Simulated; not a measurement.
Working through a conversion between chain and input file of HoGa2, space group P6/mmm

Computed with the DFT code, driven from Python.

Input file `hoga2.yaml`:
```yaml
crystal:
  lattice:
    - [4.195, 0.0, 0.0]
    - [-2.0975, 3.632977, 0.0]
    - [0.0, 0.0, 4.038]
  atoms:
    - { symbol: Ho, position: [0.0, 0.0, 0.0], spin: 5.2 }
    - { symbol: Ga, position: [0.333333, 0.666667, 0.5] }
    - { symbol: Ga, position: [0.666667, 0.333333, 0.5] }
magnetization:
  spin_polarized: true
kpoints:
  mp_grid: { grid: [6, 6, 6] }
hamiltonian:
  xc: pbe
scf:
  occupations: { method: cold, width: 0.15 }
basis:
  ecutwfc: 420
output:
  stress: true
  eigenvalues: true
```

Run as a notebook:

In [1]:
```python
import dft as az
```

In [2]:
```python
setup = az.Calculation.from_yaml("hoga2.yaml")
print(setup.to_python())
```
```text
(
    az.Lattice.of(((4.195, 0.0, 0.0), (-2.0975, 3.632977, 0.0), (0.0, 0.0, 4.038)))
    .atom("Ho", (0.0, 0.0, 0.0), moment=5.2)
    .atom("Ga", (0.333333, 0.666667, 0.5))
    .atom("Ga", (0.666667, 0.333333, 0.5))
    .calculation()
    .basis(cutoff=420.0)
    .kpoints(6, 6, 6)
    .functional("pbe")
    .spin("collinear")
    .occupations(method="cold", width=0.15)
    .stress()
    .band_table(publish=True)
)
```

The input is only written out: it wasn't run, and its settings aren't tested.

The run behind this (3 atoms in its input) took 0.4 s (wall time) on one thread of Arm Neoverse V2. The host was shared, and the program was a development build.
